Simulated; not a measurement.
# CeCoSi (P4/nmm): single point with PBE

Aim: the single point of CeCoSi with PBE.

Program: an electronic-structure code. These are calculated values, not measurements. Logs are shortened: lines on timing, memory, paths and dates and some standing lists are left out, and cuts for length are marked.

### 1 The crystal as given

Symmetry: P4/nmm, No. 129, tetragonal system. The conventional cell has a = 4.024 Å, b = 4.024 Å, c = 6.843 Å, α = 90.00°, β = 90.00°, γ = 90.00°. Around Ce (site symmetry 4mm) lie 4 Co at 2.96 Å and 5 Si at 3.02 to 3.33 Å. Co (site symmetry -4m2) is surrounded by 4 Si at 2.32 Å. Si (site symmetry 4mm) is surrounded by 4 Co at 2.32 Å.

The cell is a database's computed one.

### 2 Single point, PBE, collinear spin, ferromagnetic start

input.yaml reads:

```yaml
crystal:
  lattice:
    - [4.0243324, 0.0, 0.0]
    - [0.0, 4.0243324, 0.0]
    - [0.0, 0.0, 6.84343153]
  atoms:
    - { symbol: Ce, position: [0.5, 0.0, 0.68323196], spin: 2.5 }
    - { symbol: Ce, position: [0.0, 0.5, 0.31676804], spin: 2.5 }
    - { symbol: Co, position: [0.5, 0.5, 0.0], spin: 3.5 }
    - { symbol: Co, position: [0.0, 0.0, 0.0], spin: 3.5 }
    - { symbol: Si, position: [0.5, 0.0, 0.16936531] }
    - { symbol: Si, position: [0.0, 0.5, 0.83063469] }
hamiltonian:
  xc: pbe
  pseudopotentials: { kind: paw }
magnetization:
  spin_polarized: true
kpoints:
  mp_grid: { grid: [7, 7, 4] }
scf:
  occupations: { method: fermi_dirac, width: 0.05 }
output:
  forces: true
  stress: true
  eigenvalues: true
```

Potentials or basis: built-in PAW.

Run with:

```console
> dft run input.yaml --threads 2 --pin off --max-ram 5120MiB --backend cpu --events-out ev --progress --plain --runs-dir out
```

The program printed:

```text
Warning: where an SCF of this run starts from atoms to list the orders of its open shells, Ce (sites 0, 1, from 0) starts with 0.97 μB on its 4f shell and 1.03 μB on its 5d shell, in the place of the 2.50 μB that the deck gives it: its open shells can hold no more by Hund's first rule. To start from spheres of the given moment, type scf.initial_density.shell_occupations: []
Warning: where an SCF of this run starts from atoms to list the orders of its open shells, Co (sites 2, 3, from 0) starts with 3.00 μB on its 3d shell, in the place of the 3.50 μB that the deck gives it: its open shells can hold no more by Hund's first rule. To start from spheres of the given moment, type scf.initial_density.shell_occupations: []
Warning: RAYON_NUM_THREADS=2 ignored (pool sized by the plan → 2); use --threads N
band count auto-derived: 52 (N_el = 66.0; filled up to band 33; 47 by the electrons, moments and atoms)
Engine: dft, aarch64-unknown-linux-gnu
Pseudopotentials: kind: paw
Pseudopotential: Ce, paw, valence charge 12, recommended cutoff 420 eV (normal), Ce.paw
Pseudopotential: Co, paw, valence charge 17, recommended cutoff 420 eV (normal), Co.paw
Pseudopotential: Si, paw, valence charge 4, recommended cutoff 420 eV (normal), Si.paw
Functional definition: PBE
  parameter kappa = 0.804
  parameter beta = 0.06672455060314922
  exchange = pbe_x(kappa = kappa, mu = beta*pi^2/3)
  correlation = pbe_c(beta = beta)
Crystal: 6 atoms, lattice volume = 110.831 Å³
Basis set: ecut = 420 eV, 2159 PW (Γ), exchange–correlation on 54×54×96 points (8 copies of the dense FFT grid, shifted against one another)
Bands: 52, of which v1, the nominal top of the filled ones, is band 33 counted from 1 (32 counted from 0)
Symmetry: 16 space group operations
Space group: P4/nmm (ITA 129), of the structure as read, at distance tolerance 4.8e-5 Å
Magnetic group: BNS 129.411 (UNI 1071), of the structure as read, at distance tolerance 4.8e-5 Å
k-points: 30 of 196
Non-local potential: Ce, projectors of the file, l = 0: 3, l = 1: 2, l = 2: 2, l = 3: 3
Non-local potential: Co, projectors of the file, l = 0: 3, l = 1: 2, l = 2: 3, l = 3: 1
Non-local potential: Si, projectors of the file, l = 0: 2, l = 1: 2, l = 2: 2
PAW form: soft (Blöchl's): semilocal exchange-correlation on the pseudo side does not see the compensation charge
PAW one-centre angular grid: Ce, 590 points (default); XC on 64 Gauss nodes
PAW one-centre angular grid: Co, 590 points (default); XC on 64 Gauss nodes
PAW one-centre angular grid: Si, 110 points (default); XC on 64 Gauss nodes
Initial density: superposition of atomic densities (chi_scale 0.1, normalization cell, long waves kept (reshape's long-wave potential 0.07 eV rms))
Starting moments: Σ|m| = 12 μB on 4 of 6 sites
Initial wavefunctions: pseudopotential atomic-orbital guess
Functional: x = pbe(κ = 0.804, μ = 0.2195149727645171), c = pbe(β = 0.06672455060314922)
SCF iter   1: F=—  HF=-24682.737190 eV  |F-HF|=—  |Δ(HF+E_count)|=         —  Δρ=1.88e-1 (↑1.88e-1 ↓1.08e-1)  dr2=2.10e1  dr2_m=1.64e1  M=2.508 μB ∫|m|=2.979 μB  β_m=0.30  ethr=3.10e-3  ⟨swp⟩=6.0  Hψ=13463  notcnv=0
Mixer restart at iter 1: flushing history
preconditioner: auto → Kerker (q_TF=auto, 2.502 Å⁻¹)  [metal: Δε(μ)=0.004 eV  Ē_g=8.289 eV  σ=0.050 eV  W_gap=0.02  n_scr=36 (ndim 8)  ℏωp=23.9 eV  f_vac=0.001  D(μ)=7.23/eV (n_scr^D=66)]
[... 19 lines left out ...]
SCF iter  19: F=—  HF=-24679.104015 eV  |F-HF|=—  |Δ(HF+E_count)|=   2.15e-7  Δρ=1.75e-5 (↑1.75e-5 ↓1.73e-5)  dr2=1.37e-6  dr2_m=2.88e-9  M=0.794 μB ∫|m|=3.226 μB  β_m=0.89  ethr=1.02e-8  ⟨swp⟩=2.0  Hψ=3887  notcnv=0  defer=16
SCF iter  20: F=—  HF=-24679.197042 eV  |F-HF|=—  |Δ(HF+E_count)|=         —  Δρ=4.66e-3 (↑4.66e-3 ↓1.85e-3)  dr2=9.42e-3  dr2_m=8.86e-3  M=0.698 μB ∫|m|=3.176 μB  β_m=1.00  ethr=2.08e-9  ⟨swp⟩=2.0  Hψ=4502  notcnv=0  defer=16
Mixer restart at iter 20: flushing history
SCF iter  21: F=—  HF=-24679.016012 eV  |F-HF|=—  |Δ(HF+E_count)|=         —  Δρ=7.79e-4 (↑7.79e-4 ↓4.28e-4)  dr2=6.41e-4  dr2_m=2.52e-4  M=0.673 μB ∫|m|=3.171 μB  β_m=1.00  ethr=7.58e-5  ⟨swp⟩=2.1  Hψ=3959  notcnv=0  defer=16
Mixer restart at iter 21: flushing history
SCF iter  22: F=—  HF=-24679.079641 eV  |F-HF|=—  |Δ(HF+E_count)|=         —  Δρ=2.79e-3 (↑2.79e-3 ↓5.75e-4)  dr2=4.51e-3  dr2_m=2.23e-3  M=0.708 μB ∫|m|=3.173 μB  ethr=7.58e-5  ⟨swp⟩=2.0  Hψ=3525  notcnv=0  defer=17
Mixer restart at iter 22: flushing history
SCF iter  23: F=—  HF=-24679.104015 eV  |F-HF|=—  |Δ(HF+E_count)|=         —  Δρ=1.47e-5 (↑1.47e-5 ↓9.73e-6)  dr2=5.00e-7  dr2_m=1.37e-8  M=0.794 μB ∫|m|=3.226 μB  β_m=0.89  ethr=2.08e-9  ⟨swp⟩=7.4  Hψ=10140  notcnv=0  defer=13
SCF iter  24: F=—  HF=-24679.104015 eV  |F-HF|=—  |Δ(HF+E_count)|=   1.99e-8  Δρ=3.08e-5 (↑2.52e-5 ↓3.08e-5)  dr2=2.17e-6  dr2_m=9.34e-9  M=0.794 μB ∫|m|=3.226 μB  β_m=0.60  ethr=7.58e-10  ⟨swp⟩=2.0  Hψ=5616  notcnv=0  defer=13  recentre
SCF iter  25: F=—  HF=-24679.104015 eV  |F-HF|=—  |Δ(HF+E_count)|=   6.73e-8  Δρ=2.11e-6 (↑2.11e-6 ↓1.25e-6)  dr2=6.07e-9  dr2_m=2.03e-9  M=0.794 μB ∫|m|=3.226 μB  β_m=0.55  ethr=7.58e-10  ⟨swp⟩=2.0  Hψ=5109  notcnv=0  defer=13
SCF iter  26: F=-24679.104015 eV  HF=-24679.104015 eV  |F-HF|=5.07e-8  |Δ(HF+E_count)|=   1.04e-8  Δρ=4.12e-6 (↑4.12e-6 ↓3.72e-6)  dr2=5.95e-8  dr2_m=2.37e-9  M=0.794 μB ∫|m|=3.226 μB  ethr=9.20e-12  ⟨swp⟩=3.8  Hψ=9514  notcnv=0
SCF 1 converged in 26 iterations: F = -24679.104015 eV  dr2 = 5.95e-8
WARN: the starting moments were not kept: 2 of 4 ended reversed and 2 kept their direction, counting a site from 0.1 of the cell's largest site moment. The largest reversed, site 3 (counted from 0, in the order of the report's site_moments_mub), started with +3.5 μB and closes at -5.9e-1 μB in its sphere. The net magnetisation is 7.9e-1 μB in size, at most 0.1 of the 12 μB that the starting moments add up to as vectors. The SCF closed on another magnetic arrangement than the starting moments describe; that does not show which of the two is lower. To try another start: change the starting moments (crystal.atoms[].spin, magnetization.per_species, magnetization.initial_magnetization, or on a non-collinear deck that types none of these the spinor_matrix: blocks that start its atoms; where the total moment is fixed, keep their sum and leave initial_magnetization as it is; typed ones take the place of any that the run laid by itself, positive ones on a crystal's lanthanoids without a Hubbard term where scf.initial_density.shell_occupations: [] is typed); see also scf.mixing.spin_hold.
SCF converged after 26 iterations
Magnetization: 0.7942 μB (33.3971 up, 32.6029 down)
Absolute magnetization: 3.2269 μB (∫|ρ↑−ρ↓|, with the PAW one-centre terms)
Spin contamination: 0.9024 ħ² per cell (⟨S²⟩ above its minimum at these occupations)
Per-site moments (μB) at R_I (Å): [(0.7200526069976986, 1.2200578995415357), (0.7200526069976985, 1.2200578995415354), (-0.5884262809515091, 0.9578696164768702), (-0.58842628095151, 0.9578696164768702), (-0.0023480341673408514, 0.9578696164768702), (-0.0023480341673408544, 0.9578696164768702)]
Free energy (F): -24679.104015 eV
Harris-Foulkes:  -24679.104015 eV  (|F-HF|=5.07e-8)
Internal energy: -24679.030938 eV  (E = F + TS)
E sigma→0 (E₀):  -24679.067476 eV
Entropy (-TS):   -0.073077 eV (-12.180 meV/atom)
Fermi energy:    13.890175 eV
--- Per-component energies (eV) ---
  E_band       = -599.411795
  E_kinetic    = 1745.976426
  E_local      = -10510.495068  (includes V_loc(G=0)·N_el)
  E_nonlocal   = 870.001174
  E_hartree    = 4607.955587
  E_xc         = -881.834643
  E_vxc        = -1008.659268  (∫ρ·V_xc dr)
  E_paw        = -15011.890478  (= ΣΔE_a)
  E_vpaw       = -912.114780  (= ΣTr[D̂ρ^β])
  E_aug_tail   = 0.000223  (compensation charges beyond the density's cutoff)
  E_ewald      = -5498.744158
  E_smearing   = -0.073077  (= −TS)
  E_closure    = 0.000000  (closes the sum)
  Σ components = -24679.104015   (vs F -24679.104015, Δ=0.00e0)
--- Forces (eV/Å), atoms counted from 1 ---
  atom   1  Ce     0.00000000     0.00000000    -0.19749834
  atom   2  Ce     0.00000000     0.00000000     0.19749834
  atom   3  Co     0.00000000     0.00000000     0.00000000
  atom   4  Co     0.00000000     0.00000000     0.00000000
  atom   5  Si     0.00000000     0.00000000     0.33702709
  atom   6  Si     0.00000000     0.00000000    -0.33702709
  max |Σ_I F_I| component: 0.00e0 eV/Å
--- Stress (GPa, compression-positive) ---
        0.583982       0.000000       0.000000
        0.000000       0.583982       0.000000
        0.000000       0.000000       1.547944
  P = ⅓ Tr σ = 0.9053 GPa (9.053 kbar)
--- Band table (eV; the first three rows and the last of 60) ---
  k-point 0 ↑: bands = ["-80.6357", "-80.6295", "-43.9607", "-43.9607", "-43.9441", "-43.9360", "-43.9219", "-43.9219", "-20.6701", "-20.5770", "-3.8278", "-3.4317", "-3.4317", "-3.3305", "-3.1997", "-3.1997", "4.1913", "6.1220", "9.6362", "10.6571", "10.8860", "10.8860", "11.3550", "11.4120", "11.6775", "11.6775", "12.9198", "12.9198", "13.0726", "13.2277", "13.4996", "13.4998", "13.6519", "13.8940", "13.8940", "14.1472", "14.2576", "14.2576", "14.3149", "14.3506", "14.3543", "14.3543", "14.4580", "14.5303", "14.5677", "14.5677", "14.6177", "15.0353", "16.2729", "16.7057", "17.1096", "17.1096"]
  k-point 1 ↑: bands = ["-80.6357", "-80.6295", "-43.9608", "-43.9608", "-43.9441", "-43.9360", "-43.9219", "-43.9219", "-20.6684", "-20.5788", "-3.7844", "-3.4309", "-3.4309", "-3.3884", "-3.2006", "-3.2006", "4.3517", "6.0875", "9.4741", "10.2566", "10.8903", "10.8903", "11.4129", "11.4841", "11.6477", "11.6477", "12.9057", "12.9791", "12.9791", "13.0924", "13.1189", "13.7829", "13.9019", "13.9426", "13.9426", "14.1472", "14.2029", "14.2029", "14.3165", "14.3358", "14.3459", "14.3459", "14.3899", "14.5144", "14.6282", "14.6282", "14.9639", "15.1441", "16.5410", "16.6036", "16.6036", "16.7970"]
  k-point 2 ↑: bands = ["-80.6357", "-80.6295", "-43.9607", "-43.9607", "-43.9441", "-43.9360", "-43.9219", "-43.9219", "-20.6666", "-20.5806", "-3.7234", "-3.4637", "-3.4300", "-3.4300", "-3.2016", "-3.2016", "4.5412", "6.0169", "9.4191", "9.8186", "10.8951", "10.8951", "11.4138", "11.6181", "11.6181", "11.6799", "12.5156", "13.0433", "13.0433", "13.0602", "13.0844", "13.8490", "14.0194", "14.0368", "14.0368", "14.0975", "14.0975", "14.1472", "14.2779", "14.2956", "14.3396", "14.3396", "14.4404", "14.5590", "14.6971", "14.6971", "15.1441", "15.3127", "16.2542", "16.2542", "16.4117", "17.2999"]
  k-point 29 ↓: bands = ["-81.3388", "-81.3385", "-44.7325", "-44.7306", "-44.6892", "-44.6873", "-44.4712", "-44.4708", "-20.2161", "-20.2118", "-3.4972", "-3.4882", "-3.2754", "-3.1890", "-3.1536", "-3.0850", "6.0542", "6.1473", "8.8432", "8.9469", "10.9455", "11.1015", "11.5000", "11.6011", "11.6649", "11.7301", "12.2251", "12.2438", "12.2506", "12.4248", "12.9678", "13.1205", "13.4924", "13.6435", "14.5337", "14.5535", "14.5574", "14.5868", "14.6594", "14.6795", "14.6855", "14.6856", "14.7541", "14.7702", "14.7750", "14.7840", "15.0082", "15.0142", "15.1317", "15.1949", "18.2701", "18.9048"]
```

Run time: 34 s. Hardware: 2 threads of Arm Neoverse V2, shared host; peak memory 0.7 GiB.

Results:

| Quantity | Value |
| --- | --- |
| Free energy | -24679.1040 eV |
| Pressure | 0.9 GPa |
| Band gap on the k mesh | none (metal or under the smearing width) |
| Net moment | 0.79 μB per cell |
| Absolute moment | 3.23 μB per cell |
| Site moments | Ce +0.72; Co -0.59; Si -0.00 μB |

Levels at points of the mesh, in eV from the Fermi level:
Spin up:
| k point | band 29 | band 30 | band 31 | band 32 | band 33 | band 34 | band 35 | band 36 | band 37 | band 38 |
| --- | --- | --- | --- | --- | --- | --- | --- | --- | --- | --- |
| (0.00, 0.00, 0.00) | -0.82 | -0.66 | -0.39 | -0.39 | -0.24 | 0.00 | 0.00 | 0.26 | 0.37 | 0.37 |
| (0.00, 0.00, -0.50) | -0.85 | -0.83 | -0.81 | -0.04 | 0.13 | 0.15 | 0.15 | 0.21 | 0.21 | 0.26 |
Spin down:
| k point | band 28 | band 29 | band 30 | band 31 | band 32 | band 33 | band 34 | band 35 | band 36 | band 37 |
| --- | --- | --- | --- | --- | --- | --- | --- | --- | --- | --- |
| (0.00, 0.00, 0.00) | -1.15 | -1.15 | -0.93 | -0.75 | -0.10 | 0.03 | 0.08 | 0.45 | 0.45 | 0.72 |
| (0.00, 0.00, -0.50) | -1.12 | -1.07 | -1.07 | -0.93 | -0.93 | 0.55 | 0.55 | 0.58 | 0.68 | 0.68 |

Caveat: the magnetic or orbital state may not be the lowest; spin-orbit coupling is left out, which moves the levels of the heavy elements; without U or exact exchange the f levels are misplaced, which can close gaps and shift moments and volumes; the starting moments weren't kept. The state reached can hang on the start; a lower one may exist.
